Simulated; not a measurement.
# Ti3InC: the cost of one run

Computed with an electronic-structure code (DFT PBE, scalar-relativistic, plane waves, PAW, unless a step's input says otherwise).

12 further runs of the same task are left out: 12 set aside as unsound or not needed.

## Step 1: The starting structure

The structure is cubic, space group Pm-3m (No. 221). The conventional cell has a = 4.246 Å, b = 4.246 Å, c = 4.246 Å, α = 90.00°, β = 90.00°, γ = 90.00°. Ti (site symmetry 4/mmm) has 2 C at 2.12 Å as nearest neighbours. In (site symmetry m-3m) has 12 Ti at 3.00 Å as nearest neighbours. Around C (site symmetry m-3m) lie 6 Ti at 2.12 Å.

Coordinates:

```
Ti In C
1.0
     4.24618    0.00000    0.00000
     0.00000    4.24618    0.00000
     0.00000    0.00000    4.24618
Ti In C
3 1 1
Direct
  0.50000 0.50000 0.00000
  0.50000 0.00000 0.50000
  0.00000 0.50000 0.50000
  0.00000 0.00000 0.00000
  0.50000 0.50000 0.50000
```

It goes back to an entry of the Materials Project, which need not be the stable form.

This cell was relaxed beforehand with the same method: volume 15.31 Å³/atom, gap on the mesh none (metal).

## Step 2: Plan of the line

The energy is mapped over two homogeneous strains (x along [1 0 0], y along [0 1 0], z along [0 0 1] of the conventional cell).

The axes are (1) engineering shear strain xy: 9 values from −22.0 %; (2) equal normal strain along x and y: 9 values from −11.00 %.

Nothing else is relaxed (symmetry fixes all fractional coordinates). Energies count from the relaxed crystal. Points are written as (first, second).

## Step 3: Point (−22.0 %, −2.75 %)

Input file input.yaml:

```yaml
crystal:
  lattice:
    - [4.1294082411, -0.4670795954, 0.0]
    - [-0.4670795954, 4.1294082411, 0.0]
    - [0.0, 0.0, 4.2461781399]
  atoms:
    - { symbol: Ti, position: [0.5, 0.5, 0.0] }
    - { symbol: Ti, position: [0.5, 0.0, 0.5] }
    - { symbol: Ti, position: [0.0, 0.5, 0.5] }
    - { symbol: In, position: [0.0, 0.0, 0.0] }
    - { symbol: C, position: [0.5, 0.5, 0.5] }
basis:
  ecutwfc: 520.0
kpoints:
  mp_grid: { grid: [10, 10, 10] }
hamiltonian:
  xc: pbe
scf:
  occupations: { method: gaussian, width: 0.15 }
output:
  forces: true
  stress: true
  eigenvalues: true
```

On the command line:

```bash
dft run input.yaml --threads 2 --pin off --max-ram 4096MiB --backend cpu --events-out ev --progress --plain --runs-dir out
```

Q: Estimate wall time and peak memory on 2 threads of Arm Neoverse V1, shared host.

About 14 s, with a peak of 0.67 GiB.
